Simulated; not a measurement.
MnBr2: the effect of functional

Crystal: MnBr2.

```xyz
3
Lattice="3.7684 0.0000 0.0000 -1.8842 3.2635 0.0000 0.0000 0.0000 6.1063" Properties=species:S:1:pos:R:3 pbc="T T T"
Br    1.8842    1.0878    4.5798
Br    0.0000    2.1757    1.5266
Mn    0.0000    0.0000    0.0000
```

The cell isn't the ideal one: volume scaled by 0.96.

Alike in all runs:

| Property | Result |
| --- | --- |
| Program | unnamed code |
| Task | single point |
| Potentials or basis | built-in PAW |
| k mesh | 8 × 8 × 5 |
| Occupations | fermi-dirac, width 0.05 eV |
| Spin | collinear spin, ferromagnetic start |
| Starting moments | [0.0, 0.0, 4.0] μB |

```csv
functional,cutoff,gap on the mesh (eV),pressure (GPa),largest force (eV/Å)
LDA,420 eV (not typed: the program's choice for these potentials),0.94,-1.9,0.33
PBEsol,420 eV (not typed: the program's choice for these potentials),1.20,0.4,0.18
r2SCAN,500 eV (not typed: the program's choice for these potentials),?,?,?
```

Question: What does the run with functional r2SCAN give?

Answer: gap on the mesh 2.35 eV; pressure 2.7 GPa; largest force 0.01 eV/Å.

Caveats: odd divisions of the mesh miss points on the zone boundary, where band edges often lie, so the gap on the mesh can be too wide; the cell's inner coordinates are idealised or old, which leaves forces on the atoms; the PAW data sets come from PBE, with cores solved anew for the run's functional, which leaves a small shift of forces and pressure; this functional lacks dispersion, which binds the layers, so the pressure and a relaxed spacing across them are unreliable (some runs); the magnetic or orbital state may not be the lowest (some runs).

A k mesh can miss the band edges.

Wall times with 3 atoms in the input: r2SCAN single point, 5.3 s on 2 threads of AMD EPYC 9R45 (Zen 5); PBEsol single point, 6.8 s on 2 threads of AMD EPYC 7R43 (Zen 3); LDA single point, 7 s on 2 threads of AMD EPYC 7R43 (Zen 3). Launch command: `dft run input.yaml --threads 2 --pin off --max-ram 5632MiB --backend cpu --events-out ev --progress --plain --runs-dir out`. Each time covers all that its run computed. The hosts were shared, so the times are rough. The program was a development build.
